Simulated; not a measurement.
ScF3 (Pm-3m)

These are results of DFT LDA, scalar-relativistic, plane waves, PAW, not measurements.

Plane waves to 420 eV, a k mesh through Γ of 6×6×6 on the computed 4-atom cell and Gaussian smearing (0.02 eV); no spin polarisation.

The structure is relaxed at this level of theory with its symmetry kept.

```
CELL_PARAMETERS angstrom
3.97298 0.00000 0.00000
0.00000 3.97298 0.00000
0.00000 0.00000 3.97298
ATOMIC_POSITIONS crystal
Sc 0.00000 0.00000 0.00000
F 0.50000 0.00000 0.00000
F 0.00000 0.50000 0.00000
F 0.00000 0.00000 0.50000
```

**Question.** Formation energy from the elements' standard states (uncorrected)?

**Answer.** -4.177 eV/atom.

**Question.** Kohn–Sham band gap?

**Answer.** 6.36 eV, indirect from R to Γ.

**Question.** Löwdin character of the top 1 eV of the valence band?

**Answer.** F 2p 98 %.

**Question.** Löwdin character of the lowest 1 eV of the conduction band?

**Answer.** Sc 3d 91 %, F 2p 7 %.

**Question.** Electron masses at the edge by Cartesian direction of the standard setting (m_e; degenerate bands sorted by energy; no spin-orbit coupling)?

**Answer.** x: 22, 0.98, 0.98; y: 22, 0.98, 0.98; z: 22, 0.98, 0.98.

**Question.** Hole masses at the edge by Cartesian direction of the standard setting (m_e; degenerate bands sorted by energy; no spin-orbit coupling)?

**Answer.** x: over 30, 2.2, 2.2; y: over 30, 2.2, 2.2; z: over 30, 2.2, 2.2.

**Question.** Bulk modulus?

**Answer.** 107 GPa.

**Question.** Its pressure derivative?

**Answer.** 4.4.

**Question.** Electronic dielectric constant xx, yy, zz of the standard setting (independent particles)?

**Answer.** 2.4, 2.4, 2.4.

**Question.** Bader charges (e)?

**Answer.** Sc (1 in the cell) 2.19, F (3 in the cell) -0.73.

Timing: 10 of the runs behind this (inputs of 2 to 4 atoms) needed 0.74 to 18 s of wall time each (median 1.3 s), on 1 to 4 threads of Intel Xeon 6975P-C (Granite Rapids), where recorded. Among them: LDA single point (5 runs), 0.74 to 18 s each on one thread; LDA cell relaxation, 5.2 s on one thread. This isn't a like-for-like benchmark. Some hosts were shared, so the times are rough. The program was a development build.
